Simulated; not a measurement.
**SiC2N4: field gradients at two levels of theory**

Cell: a computed structure from the Materials Project (it need not be an observed phase), taken as it stands.

Space group Pn-3m:1 (No. 224); a = 6.6844 Å.

| site | Wyckoff | site symmetry | x | y | z |
| --- | --- | --- | --- | --- | --- |
| Si | 2a | -43m | 0.5000 | 0.5000 | 0.5000 |
| C | 4c | .-3m | 0.7500 | 0.2500 | 0.2500 |
| N | 8e | .3m | 0.1455 | 0.8545 | 0.1455 |

One atom of each set is listed.

First run. All values are calculated (DFT, PBE, plane waves and PAW, scalar-relativistic, 420 eV cutoff, Γ-centred 4×4×4 k-points, Fermi–Dirac smearing 0.02 eV), not measured.

```csv
site,V_zz (10²¹ V/m²),η
C,-2.61,0.00
N,4.36,0.00
```

Second run. The same atoms and settings, except that the functional is r2SCAN and the cutoff is 500 eV.

(1) What does the second run give?

Results:

(1) 

```
site   V_zz     η  change of V_zz
   C  -3.09  0.00           -0.48
   N   4.51  0.00           +0.15
```

The largest change of V_zz is on C, from -2.61 to -3.09. In per cent, |V_zz| changes by +18 on C, +3 on N (all sites that start above 0.5). Sites without a gradient aren't listed.

For the second run: The largest force is 0.6 eV/Å, so the atoms aren't at the calculated equilibrium and relaxing them would move these values.

Of two timed runs behind this (inputs of 14 atoms), the shorter needed 10 s of wall time and the longer 14 s, on one thread of Arm Neoverse V2 or Intel Xeon 6975P-C (Granite Rapids). Launch command: `dft run input.yaml --threads 1 --pin off --max-ram 2560MiB --backend cpu --events-out ev --progress --plain --runs-dir out`. The hosts were shared, and the program was a development build.
